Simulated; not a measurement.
# SnP: elastic constants, part 2 of 2

Aim: the elastic tensor from the stress of slightly strained cells, and the moduli that follow. Runs: cell and atoms relaxed (PAW); reference run (PAW).

DFT PBEsol. Earlier steps stand in the parts before.

## (3) Reference run, PAW

The input, input.yaml:

```yaml
crystal:
  lattice:
    - [-1.91080837343, 1.91080837343, 2.96693516669]
    - [1.91080837343, -1.91080837343, 2.96693516669]
    - [1.91080837343, 1.91080837343, -2.96693516669]
  atoms:
    - { symbol: Sn, position: [-0.005969464887, -0.005969464887, 0.0] }
    - { symbol: P, position: [0.433969464887, 0.433969464887, 0.0] }
kpoints:
  mp_grid: { grid: [18, 18, 18] }
scf:
  occupations: { method: fermi_dirac, width: 0.08 }
hamiltonian:
  xc: pbesol
  pseudopotentials: { kind: paw }
elastic:
  mode: relaxed_ion
  stencil: four_point
  amplitude: 0.005
```

The run is started by

```bash
$ dft run input.yaml --threads 1 --pin off --max-ram 2048MiB --backend cpu --events-out ev --progress --plain --runs-dir out
```

What it wrote:

```text
Engine: dft
Pseudopotentials: kind: paw
Pseudopotential: Sn, paw, valence charge 14, recommended cutoff 420 eV (normal), Sn.paw
Pseudopotential: P, paw, valence charge 5, recommended cutoff 420 eV (normal), P.paw
Functional definition: PBEsol
  exchange = pbesol_x
  correlation = pbesol_c
Crystal: 2 atoms, lattice volume = 43.331 Å³
Basis set: ecut = 420 eV, 853 PW (Γ), exchange–correlation on 54×54×54 points (8 copies of the dense FFT grid, shifted against one another)
Bands: 14, of which v1, the nominal top of the filled ones, is band 10 counted from 1 (9 counted from 0)
Symmetry: 8 space group operations
Space group: I4mm (ITA 107), of the structure as read, at distance tolerance 3.5e-5 Å
k-points: 480 of 5832 (time reversal used)
Non-local potential: Sn, projectors of the file, l = 0: 2, l = 1: 2, l = 2: 2, l = 3: 2
Non-local potential: P, projectors of the file, l = 0: 2, l = 1: 2, l = 2: 2
PAW form: soft (Blöchl's): semilocal exchange-correlation on the pseudo side does not see the compensation charge
PAW frozen core: Sn, regenerated for the run's functional, and the local potential with it (the file was generated under x = pbe(κ = 0.804, μ = 0.2195149727645171), c = pbe(β = 0.06672455060314922))
PAW frozen core: P, regenerated for the run's functional, and the local potential with it (the file was generated under x = pbe(κ = 0.804, μ = 0.2195149727645171), c = pbe(β = 0.06672455060314922))
PAW one-centre angular grid: Sn, 590 points (default); XC on 64 Gauss nodes
PAW one-centre angular grid: P, 110 points (default); XC on 64 Gauss nodes
Initial density: superposition of atomic densities (neutral atoms: chi_scale 0, normalization atom), corrected by the library's trained network
Initial wavefunctions: pseudopotential atomic-orbital guess
Functional: x = pbesol(κ = 0.804, μ = 0.12345679012345678), c = pbesol(β = 0.046)
SCF iter   1: F=—  HF=-6689.946491 eV  |F-HF|=—  |Δ(HF+E_count)|=         —  Δρ=4.40e-3  dr2=1.38e-2  ethr=1.77e-3  ⟨swp⟩=6.1  Hψ=42110  notcnv=0
preconditioner: auto → Kerker (q_TF=auto, 2.378 Å⁻¹)  [metal: Δε(μ)=0.026 eV  Ē_g=18.367 eV  σ=0.080 eV  W_gap=0.08  n_scr=14 (ndim 8)  ℏωp=24.6 eV  f_vac=0.000  D(μ)=0.46/eV (n_scr^D=0)]
SCF iter   2: F=—  HF=-6689.942096 eV  |F-HF|=—  |Δ(HF+E_count)|=   4.39e-3  Δρ=2.53e-3  dr2=4.20e-3  ethr=7.27e-5  ⟨swp⟩=1.9  Hψ=11618  notcnv=0
SCF iter   3: F=—  HF=-6689.940870 eV  |F-HF|=—  |Δ(HF+E_count)|=   1.23e-3  Δρ=7.60e-4  dr2=1.47e-4  ethr=2.21e-5  ⟨swp⟩=2.5  Hψ=11391  notcnv=0
SCF iter   4: F=—  HF=-6689.940793 eV  |F-HF|=—  |Δ(HF+E_count)|=   7.72e-5  Δρ=3.24e-4  dr2=3.22e-5  ethr=7.72e-7  ⟨swp⟩=2.2  Hψ=10535  notcnv=0
SCF iter   5: F=—  HF=-6689.940797 eV  |F-HF|=—  |Δ(HF+E_count)|=   3.91e-6  Δρ=1.08e-4  dr2=4.51e-6  ethr=1.69e-7  ⟨swp⟩=2.0  Hψ=10921  notcnv=0
SCF iter   6: F=—  HF=-6689.940795 eV  |F-HF|=—  |Δ(HF+E_count)|=   2.14e-6  Δρ=2.62e-5  dr2=3.41e-7  ethr=2.37e-8  ⟨swp⟩=2.2  Hψ=11183  notcnv=0
SCF iter   7: F=—  HF=-6689.940795 eV  |F-HF|=—  |Δ(HF+E_count)|=   1.86e-8  Δρ=4.70e-6  dr2=9.82e-9  ethr=1.79e-9  ⟨swp⟩=2.1  Hψ=11250  notcnv=0
SCF iter   8: F=—  HF=-6689.940795 eV  |F-HF|=—  |Δ(HF+E_count)|=   3.77e-9  Δρ=5.26e-7  dr2=8.59e-11  ethr=5.17e-11  ⟨swp⟩=2.1  Hψ=11500  notcnv=0
SCF iter   9: F=—  HF=-6689.940795 eV  |F-HF|=—  |Δ(HF+E_count)|=  4.37e-11  Δρ=1.57e-7  dr2=6.88e-12  ethr=4.52e-13 (applied; sched 1.00e-12)  ⟨swp⟩=2.2  Hψ=11889  notcnv=0
SCF iter  10: F=—  HF=-6689.940795 eV  |F-HF|=—  |Δ(HF+E_count)|=  4.55e-12  Δρ=2.65e-8  dr2=2.75e-13  ethr=3.62e-14 (applied; sched 1.00e-12)  ⟨swp⟩=2.0  Hψ=12381  notcnv=0
SCF iter  11: F=-6689.940795 eV  HF=-6689.940795 eV  |F-HF|=1.82e-12  |Δ(HF+E_count)|=  9.09e-13  Δρ=6.72e-9  dr2=2.04e-14  ethr=1.00e-12  ⟨swp⟩=5.3  Hψ=23580  notcnv=0
SCF 1 converged in 11 iterations: F = -6689.940795 eV  dr2 = 2.04e-14
relax step   1: F+E_penalty+E_count = -6689.94079475 eV  Δ(F+E_penalty+E_count) = +0.000e0 eV  max|allowed force component| = 5.768e-5 eV/Å  Δτ_max = 0.0000 Å  (11 SCF iters, accepted)
Initial density: handed on by an earlier stage of this run
Initial wavefunctions: pseudopotential atomic-orbital guess (no wavefunctions were taken with the density)
iter 1 solved again at ethr=5.35e-7 eV; its pass at ethr=3.10e-3 eV (dr2=1.02e-4 eV) is discarded
SCF iter   1: F=—  HF=-6689.940794 eV  |F-HF|=—  |Δ(HF+E_count)|=         —  Δρ=2.70e-5  dr2=2.96e-7  ethr=5.35e-7  ⟨swp⟩=3.2  Hψ=60046  notcnv=0
preconditioner: auto → Kerker (q_TF=auto, 2.378 Å⁻¹)  [metal: Δε(μ)=0.015 eV  Ē_g=18.370 eV  σ=0.080 eV  W_gap=0.05  n_scr=14 (ndim 8)  ℏωp=24.6 eV  f_vac=0.000  D(μ)=0.47/eV (n_scr^D=0)]
SCF iter   2: F=—  HF=-6689.940795 eV  |F-HF|=—  |Δ(HF+E_count)|=   5.31e-7  Δρ=1.09e-5  dr2=5.59e-8  ethr=1.56e-9  ⟨swp⟩=2.4  Hψ=11665  notcnv=0
SCF iter   3: F=—  HF=-6689.940795 eV  |F-HF|=—  |Δ(HF+E_count)|=   2.35e-8  Δρ=1.65e-6  dr2=1.98e-9  ethr=2.94e-10  ⟨swp⟩=2.0  Hψ=11111  notcnv=0
SCF iter   4: F=—  HF=-6689.940795 eV  |F-HF|=—  |Δ(HF+E_count)|=  2.11e-10  Δρ=7.16e-7  dr2=2.90e-10  ethr=1.04e-11  ⟨swp⟩=2.1  Hψ=11169  notcnv=0
SCF iter   5: F=—  HF=-6689.940795 eV  |F-HF|=—  |Δ(HF+E_count)|=  7.46e-11  Δρ=2.67e-7  dr2=2.54e-11  ethr=1.53e-12  ⟨swp⟩=2.1  Hψ=10793  notcnv=0
SCF iter   6: F=—  HF=-6689.940795 eV  |F-HF|=—  |Δ(HF+E_count)|=  5.46e-12  Δρ=5.24e-8  dr2=1.35e-12  ethr=1.33e-13 (applied; sched 1.00e-12)  ⟨swp⟩=2.6  Hψ=11614  notcnv=0
SCF iter   7: F=-6689.940795 eV  HF=-6689.940795 eV  |F-HF|=3.64e-12  |Δ(HF+E_count)|=    0.00e0  Δρ=7.63e-9  dr2=2.08e-14  ethr=1.00e-12  ⟨swp⟩=3.9  Hψ=28400  notcnv=0
SCF 2 converged in 7 iterations: F = -6689.940795 eV  dr2 = 2.08e-14
relax step   2: F+E_penalty+E_count = -6689.94079475 eV  Δ(F+E_penalty+E_count) = -3.511e-10 eV  max|allowed force component| = 3.876e-6 eV/Å  Δτ_max = 0.0000 Å  (7 SCF iters, accepted)
iter 1 solved again at ethr=5.26e-7 eV; its pass at ethr=3.10e-3 eV (dr2=9.99e-5 eV) is discarded
SCF iter   1: F=—  HF=-6689.940794 eV  |F-HF|=—  |Δ(HF+E_count)|=         —  Δρ=2.33e-6  dr2=1.17e-9  ethr=5.26e-7  ⟨swp⟩=3.2  Hψ=60079  notcnv=0
eigensolver tolerance schedule: the retry pair's looser diagonalisation over-reported the residual by 85141.91 of it (diagonalisation noise at an unbounded share of the residual, at the tolerance the schedule requests for it); recorded, not acted on — ethr = c·dr2/N_el stays at c = 1.0e-1
SCF iter   2: F=—  HF=-6689.940795 eV  |F-HF|=—  |Δ(HF+E_count)|=   6.00e-7  Δρ=1.51e-6  dr2=5.46e-10  ethr=6.18e-12  ⟨swp⟩=4.4  Hψ=17505  notcnv=0
SCF iter   3: F=—  HF=-6689.940795 eV  |F-HF|=—  |Δ(HF+E_count)|=  3.24e-10  Δρ=9.06e-7  dr2=1.89e-10  ethr=2.87e-12  ⟨swp⟩=2.1  Hψ=10024  notcnv=0
SCF iter   4: F=—  HF=-6689.940795 eV  |F-HF|=—  |Δ(HF+E_count)|=  1.19e-10  Δρ=4.54e-7  dr2=4.46e-11  ethr=9.93e-13 (applied; sched 1.00e-12)  ⟨swp⟩=2.0  Hψ=9692  notcnv=0
SCF iter   5: F=—  HF=-6689.940795 eV  |F-HF|=—  |Δ(HF+E_count)|=  1.27e-11  Δρ=3.73e-7  dr2=2.98e-11  ethr=2.35e-13 (applied; sched 1.00e-12)  ⟨swp⟩=1.2  Hψ=6920  notcnv=0
SCF iter   6: F=—  HF=-6689.940795 eV  |F-HF|=—  |Δ(HF+E_count)|=  1.64e-11  Δρ=1.86e-7  dr2=7.60e-12  ethr=1.57e-13 (applied; sched 1.00e-12)  ⟨swp⟩=2.0  Hψ=9617  notcnv=0
SCF iter   7: F=—  HF=-6689.940795 eV  |F-HF|=—  |Δ(HF+E_count)|=  1.82e-12  Δρ=1.46e-7  dr2=4.60e-12  ethr=4.00e-14 (applied; sched 1.00e-12)  ⟨swp⟩=1.3  Hψ=6934  notcnv=0
SCF iter   8: F=—  HF=-6689.940795 eV  |F-HF|=—  |Δ(HF+E_count)|=    0.00e0  Δρ=7.77e-8  dr2=1.32e-12  ethr=2.42e-14 (applied; sched 1.00e-12)  ⟨swp⟩=2.0  Hψ=9551  notcnv=0
SCF iter   9: F=—  HF=-6689.940795 eV  |F-HF|=—  |Δ(HF+E_count)|=  1.82e-12  Δρ=2.65e-8  dr2=1.56e-13  ethr=6.93e-15 (applied; sched 1.00e-12)  ⟨swp⟩=2.0  Hψ=9974  notcnv=0
SCF iter  10: F=-6689.940795 eV  HF=-6689.940795 eV  |F-HF|=1.82e-12  |Δ(HF+E_count)|=  1.82e-12  Δρ=6.96e-10  dr2=2.03e-16  ethr=1.00e-12  ⟨swp⟩=5.4  Hψ=26865  notcnv=0
SCF 3 converged in 10 iterations: F = -6689.940795 eV  dr2 = 2.03e-16
Crystal: 2 atoms, lattice volume = 42.898 Å³
Basis set: ecut = 420 eV, 829 PW (Γ), exchange–correlation on 54×54×54 points (8 copies of the dense FFT grid, shifted against one another)
Symmetry: 4 space group operations
k-points: 865 of 5832 (time reversal used)
iter 1 solved again at ethr=2.09e-4 eV; its pass at ethr=3.10e-3 eV (dr2=3.98e-2 eV) is discarded
SCF iter   1: F=—  HF=-6689.962748 eV  |F-HF|=—  |Δ(HF+E_count)|=         —  Δρ=1.30e-2  dr2=4.30e-2  ethr=2.09e-4  ⟨swp⟩=1.7  Hψ=94945  notcnv=0
preconditioner: auto → Kerker (q_TF=auto, 2.382 Å⁻¹)  [metal: Δε(μ)=0.020 eV  Ē_g=18.213 eV  σ=0.080 eV  W_gap=0.06  n_scr=14 (ndim 8)  ℏωp=24.7 eV  f_vac=0.000  D(μ)=0.46/eV (n_scr^D=0)]
SCF iter   2: F=—  HF=-6689.944472 eV  |F-HF|=—  |Δ(HF+E_count)|=   1.83e-2  Δρ=6.13e-3  dr2=1.07e-2  ethr=2.09e-4  ⟨swp⟩=2.1  Hψ=23267  notcnv=0
SCF iter   3: F=—  HF=-6689.938688 eV  |F-HF|=—  |Δ(HF+E_count)|=   5.78e-3  Δρ=1.09e-3  dr2=6.14e-4  ethr=5.64e-5  ⟨swp⟩=2.4  Hψ=19063  notcnv=0
SCF iter   4: F=—  HF=-6689.938431 eV  |F-HF|=—  |Δ(HF+E_count)|=   2.57e-4  Δρ=2.77e-4  dr2=3.30e-5  ethr=3.23e-6  ⟨swp⟩=2.7  Hψ=20384  notcnv=0
SCF iter   5: F=—  HF=-6689.938424 eV  |F-HF|=—  |Δ(HF+E_count)|=   7.66e-6  Δρ=5.40e-5  dr2=1.80e-6  ethr=1.74e-7  ⟨swp⟩=2.1  Hψ=15534  notcnv=0
SCF iter   6: F=—  HF=-6689.938424 eV  |F-HF|=—  |Δ(HF+E_count)|=   1.86e-7  Δρ=1.30e-5  dr2=1.00e-7  ethr=9.47e-9  ⟨swp⟩=2.5  Hψ=19515  notcnv=0
SCF iter   7: F=—  HF=-6689.938424 eV  |F-HF|=—  |Δ(HF+E_count)|=   1.95e-8  Δρ=3.16e-6  dr2=6.60e-9  ethr=5.28e-10  ⟨swp⟩=2.4  Hψ=15543  notcnv=0
SCF iter   8: F=—  HF=-6689.938424 eV  |F-HF|=—  |Δ(HF+E_count)|=  1.76e-10  Δρ=9.08e-7  dr2=4.72e-10  ethr=3.47e-11  ⟨swp⟩=2.8  Hψ=21082  notcnv=0
SCF iter   9: F=—  HF=-6689.938424 eV  |F-HF|=—  |Δ(HF+E_count)|=  5.91e-11  Δρ=3.36e-7  dr2=5.94e-11  ethr=2.48e-12  ⟨swp⟩=2.2  Hψ=20378  notcnv=0
SCF iter  10: F=—  HF=-6689.938424 eV  |F-HF|=—  |Δ(HF+E_count)|=  1.64e-11  Δρ=9.63e-8  dr2=4.22e-12  ethr=3.12e-13 (applied; sched 1.00e-12)  ⟨swp⟩=2.1  Hψ=21681  notcnv=0
SCF iter  11: F=—  HF=-6689.938424 eV  |F-HF|=—  |Δ(HF+E_count)|=  4.55e-12  Δρ=2.18e-8  dr2=2.08e-13  ethr=2.22e-14 (applied; sched 1.00e-12)  ⟨swp⟩=2.0  Hψ=21969  notcnv=0
SCF iter  12: F=-6689.938424 eV  HF=-6689.938424 eV  |F-HF|=9.09e-13  |Δ(HF+E_count)|=  9.09e-13  Δρ=4.10e-9  dr2=7.66e-15  ethr=1.00e-12  ⟨swp⟩=5.0  Hψ=37667  notcnv=0
SCF 4 converged in 12 iterations: F = -6689.938424 eV  dr2 = 7.66e-15
relax step   1: F+E_penalty+E_count = -6689.93842396 eV  Δ(F+E_penalty+E_count) = +0.000e0 eV  max|allowed force component| = 1.929e-2 eV/Å  Δτ_max = 0.0000 Å  (12 SCF iters, accepted)
[... 13 lines left out ...]
relax step   2: F+E_penalty+E_count = -6689.93846321 eV  Δ(F+E_penalty+E_count) = -3.925e-5 eV  max|allowed force component| = 1.973e-4 eV/Å  Δτ_max = 0.0020 Å  (9 SCF iters, accepted)
[... 7 lines left out ...]
relax step   3: F+E_penalty+E_count = -6689.93846321 eV  Δ(F+E_penalty+E_count) = -4.028e-9 eV  max|allowed force component| = 2.718e-6 eV/Å  Δτ_max = 0.0000 Å  (5 SCF iters, accepted)
[... 17 lines left out ...]
relax step   1: F+E_penalty+E_count = -6689.93970312 eV  Δ(F+E_penalty+E_count) = +0.000e0 eV  max|allowed force component| = 9.463e-4 eV/Å  Δτ_max = 0.0000 Å  (10 SCF iters, accepted)
[... 8 lines left out ...]
relax step   2: F+E_penalty+E_count = -6689.93970321 eV  Δ(F+E_penalty+E_count) = -9.458e-8 eV  max|allowed force component| = 6.297e-5 eV/Å  Δτ_max = 0.0001 Å  (6 SCF iters, accepted)
SCF iter   1: F=—  HF=-6689.939703 eV  |F-HF|=—  |Δ(HF+E_count)|=         —  Δρ=4.28e-7  dr2=6.01e-11  ethr=3.11e-12  ⟨swp⟩=8.1  Hψ=83756  notcnv=0
SCF iter   2: F=—  HF=-6689.939703 eV  |F-HF|=—  |Δ(HF+E_count)|=   5.45e-9  Δρ=2.61e-7  dr2=2.47e-11  ethr=3.16e-13 (applied; sched 1.00e-12)  ⟨swp⟩=2.0  Hψ=23055  notcnv=0
SCF iter   3: F=—  HF=-6689.939703 eV  |F-HF|=—  |Δ(HF+E_count)|=  9.09e-12  Δρ=3.63e-8  dr2=7.11e-13  ethr=1.30e-13 (applied; sched 1.00e-12)  ⟨swp⟩=1.3  Hψ=12775  notcnv=0
SCF iter   4: F=-6689.939703 eV  HF=-6689.939703 eV  |F-HF|=9.09e-13  |Δ(HF+E_count)|=  9.09e-13  Δρ=1.68e-8  dr2=9.28e-14  ethr=1.00e-12  ⟨swp⟩=5.3  Hψ=41043  notcnv=0
SCF 63 converged in 4 iterations: F = -6689.939703 eV  dr2 = 9.28e-14
relax step   3: F+E_penalty+E_count = -6689.93970321 eV  Δ(F+E_penalty+E_count) = -4.220e-10 eV  max|allowed force component| = 2.607e-8 eV/Å  Δτ_max = 0.0000 Å  (4 SCF iters, accepted)
iter 1 solved again at ethr=1.00e-12 eV; its pass at ethr=3.10e-3 eV (dr2=5.33e-13 eV) is discarded
SCF iter   1: F=—  HF=-6689.939703 eV  |F-HF|=—  |Δ(HF+E_count)|=         —  Δρ=4.82e-8  dr2=4.87e-13  ethr=1.00e-12  ⟨swp⟩=2.7  Hψ=83931  notcnv=0
SCF iter   2: F=-6689.939703 eV  HF=-6689.939703 eV  |F-HF|=2.73e-12  |Δ(HF+E_count)|=   5.44e-9  Δρ=1.65e-8  dr2=8.96e-14  ethr=1.00e-12  ⟨swp⟩=3.8  Hψ=53773  notcnv=0
SCF 64 converged in 2 iterations: F = -6689.939703 eV  dr2 = 8.96e-14
SCF converged after 10 iterations
Free energy (F): -6689.940795 eV
Harris-Foulkes:  -6689.940795 eV  (|F-HF|=1.82e-12)
Internal energy: -6689.930565 eV  (E = F + TS)
E sigma→0 (E₀):  -6689.935680 eV
Entropy (-TS):   -0.010230 eV (-5.115 meV/atom)
Fermi energy:    10.080907 eV
--- Per-component energies (eV) ---
  E_band       = -72.806347
  E_kinetic    = 257.206964
  E_local      = -971.392166  (includes V_loc(G=0)·N_el)
  E_nonlocal   = 3.908263
  E_hartree    = 579.416540
  E_xc         = -440.270193
  E_vxc        = -157.731206  (∫ρ·V_xc dr)
  E_paw        = -4620.093046  (= ΣΔE_a)
  E_vpaw       = -363.631284  (= ΣTr[D̂ρ^β])
  E_aug_tail   = 0.000002  (compensation charges beyond the density's cutoff)
  E_ewald      = -1499.037865
  E_core_change = 0.330936  (= ΣΔE_core)
  E_smearing   = -0.010230  (= −TS)
  E_closure    = -0.000000  (closes the sum)
  Σ components = -6689.940795   (vs F -6689.940795, Δ=0.00e0)
--- Forces (eV/Å), atoms counted from 1 ---
  atom   1  Sn    -0.00000000    -0.00000000     0.00000387
  atom   2  P      0.00000000     0.00000000    -0.00000387
  max |Σ_I F_I| component: 2.13e-9 eV/Å
--- Stress (GPa, compression-positive) ---
       -0.003082       0.000000      -0.000000
        0.000000      -0.003082       0.000000
       -0.000000      -0.000000       0.000177
  P = ⅓ Tr σ = -0.0020 GPa (-0.020 kbar)
--- Band table (eV; the first three rows and the last of 480) ---
  k-point 0: bands = ["-11.4286", "-11.4209", "-11.4145", "-11.3979", "-11.3979", "-3.1890", "8.2972", "8.5562", "8.5562", "9.1054", "14.2542", "14.9639", "14.9639", "15.2914"]
  k-point 1: bands = ["-11.4279", "-11.4190", "-11.4157", "-11.3985", "-11.3969", "-3.1317", "7.4193", "8.4426", "9.0005", "9.5387", "14.1186", "14.7261", "15.0049", "15.4816"]
  k-point 2: bands = ["-11.4268", "-11.4188", "-11.4134", "-11.4004", "-11.3942", "-2.9602", "6.5430", "8.1391", "8.7154", "10.6854", "13.7345", "14.2700", "14.5051", "15.8190"]
  k-point 479: bands = ["-11.4730", "-11.4345", "-11.4021", "-11.3606", "-11.3606", "-0.6660", "3.0613", "6.4400", "6.8089", "6.8089", "12.7359", "18.1457", "18.1457", "18.2506"]
--- Elastic constants: 4 strain directions × 4 members + reference (group order 8) ---
  dense FFT box of the reference and of every strained cell: 27×27×27
  strains applied: 11, 33, 23, 12; error gains: componentwise 1.00 (the most a stress slope's error grows in a printed constant), spectral 1.41 (1 for all six strains in a standard setting)
  reference relaxed by the batch: 2 steps; max|allowed force component| 5.77e-5 eV/Å at the deck's positions, 3.88e-6 at the last accepted step, 3.87e-6 by the solve of record
  largest displacement 6.5e-6 Å; the constants are those of the deck's cell at these positions:
  atoms:
    - { symbol: Sn, position: [-0.005970564903810812, -0.005970564903810812, -1.5118705552850061e-34] }
    - { symbol: P, position: [0.43397056490381075, 0.43397056490381075, 1.5118705552850061e-34] }
  C = ∂σ_k/∂η_j (tension-positive GPa; Voigt order 11 22 33 23 13 12):
       169.361     62.371     32.110      0.000      0.000      0.000
        62.371    169.361     32.110      0.000      0.000      0.000
        32.124     32.124     75.672      0.000      0.000      0.000
         0.000      0.000      0.000     27.255      0.000     -0.000
        -0.000     -0.000      0.000      0.000     27.255     -0.000
         0.000      0.000     -0.000      0.000      0.000     80.985
  reference stress σ⁰ (GPa):      0.003      0.003     -0.000      0.000      0.000     -0.000
  C* (energy form; C + prestress term) asymmetry max|C*_kj − C*_jk| = 1.035e-2 GPa — a small one proves nothing (zero by symmetry where the batch's group is 432, −43m or m−3m); a large one is finite-difference/SCF noise where every solve meets its electron count
  moduli (Voigt/Reuss/Hill, GPa): K = 74.18/60.77/67.47   G = 46.28/37.54/41.91   E = 104.17   ν = 0.243
  mechanically stable: yes (min eigenvalue of sym C = 27.26 GPa)
  harmonic check of the ions' relaxations: strain 12: 1 pair too noisy to judge
  the stresses are not corrected for the forces that the relaxations left standing (`elastic.f_tol`)
  strain η (Voigt 11):  stress-route row diagonal C_11 = 169.36 GPa, energy-path curvature d²(F+E_count+ΔE)/dδ²/Ω₀ = 169.37 GPa
    cells at ±δ against ±2δ: C31 32.18 and 32.34 GPa, apart by 0.09 % of the column's largest entry
         δ    σ_11 (GPa)             F (eV)   n_scf  n_hpsi   n_pw
    -1.000e-2      -1.7454       -6689.9384632       2  145721    854   relax 3 steps, max|allowed force component| 2.72e-6 eV/Å
    -5.000e-3      -0.8576       -6689.9402204       2  146058    862   relax 3 steps, max|allowed force component| 1.24e-6 eV/Å
     5.000e-3       0.8355       -6689.9402240       2  145895    866   relax 3 steps, max|allowed force component| 1.19e-6 eV/Å
     1.000e-2       1.6381       -6689.9385472       2  145587    870   relax 2 steps, max|allowed force component| 3.24e-7 eV/Å
  strain η (Voigt 33):  stress-route row diagonal C_33 = 75.67 GPa, energy-path curvature d²(F+E_count+ΔE)/dδ²/Ω₀ = 75.61 GPa
    cells at ±δ against ±2δ: C33 75.32 and 74.25 GPa, apart by 1.41 % of the column's largest entry
         δ    σ_33 (GPa)             F (eV)   n_scf  n_hpsi   n_pw
    -1.000e-2      -0.7263       -6689.9397930       2   81112    862   relax 4 steps, max|allowed force component| 2.53e-7 eV/Å
    -5.000e-3      -0.3733       -6689.9405419       2   81659    862   relax 4 steps, max|allowed force component| 5.65e-6 eV/Å
     5.000e-3       0.3799       -6689.9405380       3   85464    866   relax 3 steps, max|allowed force component| 4.77e-5 eV/Å
     1.000e-2       0.7587       -6689.9397681       3   83247    871   relax 5 steps, max|allowed force component| 7.04e-8 eV/Å
  strain η (Voigt 23):  stress-route row diagonal C_44 = 27.26 GPa, energy-path curvature d²(F+E_count+ΔE)/dδ²/Ω₀ = 27.26 GPa
    cells at ±δ against ±2δ: C44 27.24 and 27.20 GPa, apart by 0.14 % of the column's largest entry
         δ    σ_23 (GPa)             F (eV)   n_scf  n_hpsi   n_pw
    -1.000e-2      -0.2720       -6689.9404260       2  264451    862   relax 3 steps, max|allowed force component| 5.65e-7 eV/Å
    -5.000e-3      -0.1362       -6689.9407023       2  265315    862   relax 2 steps, max|allowed force component| 5.94e-6 eV/Å
     5.000e-3       0.1362       -6689.9407023       2  265237    862   relax 2 steps, max|allowed force component| 1.01e-5 eV/Å
     1.000e-2       0.2720       -6689.9404260       2  263680    862   relax 2 steps, max|allowed force component| 1.01e-5 eV/Å
  strain η (Voigt 12):  stress-route row diagonal C_66 = 80.99 GPa, energy-path curvature d²(F+E_count+ΔE)/dδ²/Ω₀ = 80.99 GPa
    cells at ±δ against ±2δ: C66 80.83 and 80.37 GPa, apart by 0.57 % of the column's largest entry
         δ    σ_12 (GPa)             F (eV)   n_scf  n_hpsi   n_pw
    -1.000e-2      -0.8037       -6689.9397032       2  146916    866   relax 2 steps, max|allowed force component| 2.49e-7 eV/Å
    -5.000e-3      -0.4042       -6689.9405213       3  151099    862   relax 2 steps, max|allowed force component| 2.64e-8 eV/Å
     5.000e-3       0.4042       -6689.9405213       3  151548    862   relax 2 steps, max|allowed force component| 1.60e-5 eV/Å
     1.000e-2       0.8037       -6689.9397032       2  146656    866   relax 3 steps, max|allowed force component| 2.61e-8 eV/Å
```

Wall time 69 min (1 thread of AMD EPYC 7R43 (Zen 3), shared host); peak memory 1.4 GiB.

C in GPa (Voigt order xx, yy, zz, yz, xz, xy):

```
169.4  62.4  32.1   0.0   0.0   0.0
 62.4 169.4  32.1   0.0   0.0   0.0
 32.1  32.1  75.7   0.0   0.0   0.0
  0.0   0.0   0.0  27.3   0.0   0.0
  0.0   0.0   0.0   0.0  27.3   0.0
  0.0   0.0   0.0   0.0   0.0  81.0
```

## (4) All runs together

| run | C11 | C12 | C13 | C33 | C44 | C66 | K | G | E | Poisson ratio |
| --- | --- | --- | --- | --- | --- | --- | --- | --- | --- | --- |
| ions relaxed, PAW | 169.4 | 62.4 | 32.1 | 75.7 | 27.3 | 81.0 | 67.5 | 41.9 | 104.2 | 0.243 |

Constants and moduli in GPa; K, G and E are Hill averages.

## (5) Results

The summary covers parts 1 to 2.

```
                           quantity            value
                          C11 (PAW)          169 GPa
                          C12 (PAW)           62 GPa
                          C13 (PAW)           32 GPa
                          C33 (PAW)           76 GPa
                          C44 (PAW)           27 GPa
                          C66 (PAW)           81 GPa
    bulk, shear and Young's modulus  67, 42, 104 GPa
Debye temperature from sound speeds            308 K
         universal anisotropy index             1.39
```

**Reading.** All eigenvalues are positive, so the crystal is mechanically stable; by PAW K = 67 and G = 42 GPa, K/G = 1.61, on the brittle side of Pugh's rough line at 1.75, which was drawn for metals. Young's modulus runs from 66 to 181 GPa with direction. Cautions: frozen-core PAW files fitted under PBE, their cores solved anew for the functional of the run; responses of metals move with mesh and smearing.
